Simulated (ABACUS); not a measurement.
Crystal: TePb.

```xyz
2
Lattice="-3.2310 0.0000 3.2310 0.0000 3.2310 3.2310 -3.2310 3.2310 0.0000" Properties=species:S:1:pos:R:3 pbc="T T T"
Pb    0.0000    0.0000    0.0000
Te   -3.2310    3.2310    3.2310
```

| Property | Result |
| --- | --- |
| Program | ABACUS 3.10.1 |
| Task | relaxation of cell and atoms |
| Functional | PBEsol |
| Potentials or basis | unnamed-code NC PBE |
| Cutoff | 1361 eV |
| Density cutoff | 5442 eV |
| Basis | DZP LCAO (the cutoffs set its grid) |
| k mesh | 6 × 6 × 6 |
| Occupations | fermi-dirac, width 0.05 eV |
| Spin | no spin polarisation |

At the start: pressure 6.0 GPa; volume 33.73 Å³/atom.

Question: How do energy, volume and symmetry change on relaxing?

Answer: Over 12 steps the energy falls by 328.1 meV/atom and the volume is 59.82 Å³/atom (+77.3 %); space group Fm-3m (No. 225, to 0.05 Å).

Step by step:
| step | energy change (eV) | largest force (eV/Å) | pressure (GPa) | volume (Å³) |
| --- | --- | --- | --- | --- |
| 1 | 0.0000 | 0.0000 | 6.03 | 67.46 |
| 2 | -0.3205 | 0.0000 | 2.44 | 81.15 |
| 3 | -0.5053 | 0.0000 | 1.76 | 95.70 |
| 4 | -0.6199 | 0.0000 | -1.09 | 129.81 |
| 5 | -0.6452 | 0.0000 | 0.60 | 113.36 |
| 6 | -0.6480 | 0.0000 | 0.51 | 114.19 |
| 7 | -0.6544 | 0.0000 | 0.27 | 116.70 |
| 8 | -0.6541 | 0.0000 | -0.27 | 121.84 |
| 9 | -0.6553 | 0.0000 | -0.18 | 120.99 |
| 10 | -0.6559 | 0.0000 | -0.12 | 120.40 |
| 11 | -0.6560 | 0.0000 | -0.10 | 120.21 |
| 12 | -0.6561 | 0.0000 | -0.04 | 119.64 |

Final structure:
```cif
data_structure
_symmetry_space_group_name_H-M 'P 1'
_symmetry_Int_Tables_number 1
_cell_length_a 5.5309
_cell_length_b 5.5309
_cell_length_c 5.5309
_cell_angle_alpha 60.000
_cell_angle_beta 60.000
_cell_angle_gamma 60.000
_cell_volume 119.64
loop_
_atom_site_label
_atom_site_type_symbol
_atom_site_fract_x
_atom_site_fract_y
_atom_site_fract_z
_atom_site_occupancy
Pb1 Pb 0.00000 0.00000 0.00000 1
Te1 Te 0.50000 0.50000 0.50000 1
```

Caveat: the atomic orbitals were generated for these runs and aren't a published set; the volume moved by over 15 %; the potentials were made for another functional, which shifts forces and pressure; the volume moved by +77 % from the deposited cell, more than functionals usually miss; the basis of atomic orbitals isn't converged, which shifts pressures, moduli and gaps.

The PBEsol cell relaxation behind this (2 atoms in its input) took 30 s on 4 MPI ranks of AMD EPYC 7R13 (Zen 3). Command: `OMP_NUM_THREADS=1 mpirun -np 4 abacus > log`. The host was shared with other jobs.
